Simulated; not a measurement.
Input of a run:

input

```
crystal:
  lattice:
    - [3.798949, 0.0, 0.0]
    - [0.0, 1.806697, 2.139481]
    - [0.0, -1.806697, 2.139481]
  atoms:
    - { symbol: Ti, position: [0.0, 0.044836, 0.044836] }
    - { symbol: Si, position: [0.5, 0.556664, 0.556664] }
hamiltonian:
  xc: b3lyp
  pseudopotentials: { kind: paw }
kpoints:
  mp_grid: { grid: [4, 5, 5] }
scf:
  occupations: { method: fermi_dirac, width: 0.05 }
output:
  forces: true
  stress: true
  eigenvalues: true
```

Question: Predict the largest force.

Answer: 0.071 eV/Å.

Question: Predict the pressure.

Answer: 3.2 GPa.

Question: What does it give for the band gap on the k mesh?

Answer: None (metal or under the smearing width).

Forces on the atoms (eV/Å):
```
Ti   0.000  0.000 -0.071
Si   0.000  0.000  0.071
```

Caveat: the k mesh is coarse (spacing up to 0.46 Å⁻¹), so the values aren't converged, least of all with exact exchange; the PAW data sets come from PBE, with cores solved anew for the run's functional, which leaves a small shift of forces and pressure; the thresholds are loose for stress.

A run of the B3LYP single point behind this (2 atoms in its input) took 15 s of wall time on 2 threads of Arm Neoverse V2, with a peak memory of 0.73 GiB. The host was shared, so the time is rough. The program was a development build.
